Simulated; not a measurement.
A (111) slab of NbN (Fm-3m (No. 225)), 9 planes, outer planes N (top) and N (bottom), with 9 atoms (Nb4N5) in a surface cell of A = 8.465 Å², as cut from the bulk:

```xyz
9
Lattice="3.1265 0.0000 0.0000 -1.5633 2.7076 0.0000 0.0000 0.0000 25.2111" Properties=species:S:1:pos:R:3 pbc="T T T"
N     1.5633    0.9025    7.5000
Nb    0.0000    0.0000    8.7764
N     0.0000    1.8051   10.0528
Nb    1.5633    0.9025   11.3292
N     0.0000    0.0000   12.6056
Nb    0.0000    1.8051   13.8819
N     1.5633    0.9025   15.1583
Nb    0.0000    0.0000   16.4347
N     0.0000    1.8051   17.7111
```

Level of theory: DFT PBE, scalar-relativistic, plane waves, PAW. Plane waves to 420 eV, a k mesh through Γ of 12×12×1 on the computed 9-atom cell and Gaussian smearing (0.10 eV); no spin polarisation.

The relaxed slab holds 4 formula units of NbN and 1 further N. Against those formula units in the bulk and the further N in its standard state it lies 0.315 eV higher. The formation energy of NbN from the standard states is -1.913 eV a formula unit (uncorrected, no zero-point or thermal terms).

**Question.** Over what range can the chemical potential of N vary, and what is the surface energy at both ends?

**Answer.** In contact with the bulk, μ(N) + μ(Nb) is fixed. With Δμ counted from the standard states, Δμ(N) ≤ 0 keeps elemental N from forming, and Δμ(Nb) ≤ 0 requires Δμ(N) ≥ ΔH = -1.913 eV. Other compounds of N and Nb can narrow this range. Then γ, the mean of both faces, = [0.315 eV − 1.00·Δμ(N)]/(2A). At the N-rich end (Δμ = 0): 0.315/(2 × 8.465) × 16.02 = 0.30 J/m². At the N-poor end: (0.315 + 1.913)/(2 × 8.465) × 16.02 = 2.11 J/m².

**Question.** How does its energy depend on growth conditions?

**Answer.** It carries an excess of N, so its energy falls by 0.95 J/m² for each eV that μ(N) rises: N-rich conditions lower it; whether it appears depends on the other terminations.

Spin polarisation was left out, and a magnetic state may lie lower.

Time and hardware: 3 of the runs behind this needed 4 to 49 s of wall time each, on one thread of Intel Xeon 6975P-C (Granite Rapids), where recorded. Among them: PBE relaxation, 49 s. Launch command of the longest: `dft run input.yaml --threads 1 --pin off --max-ram 2560MiB --backend cpu --events-out ev --progress --plain --runs-dir out`. Some hosts were shared, so the times are rough. The program was a development build.
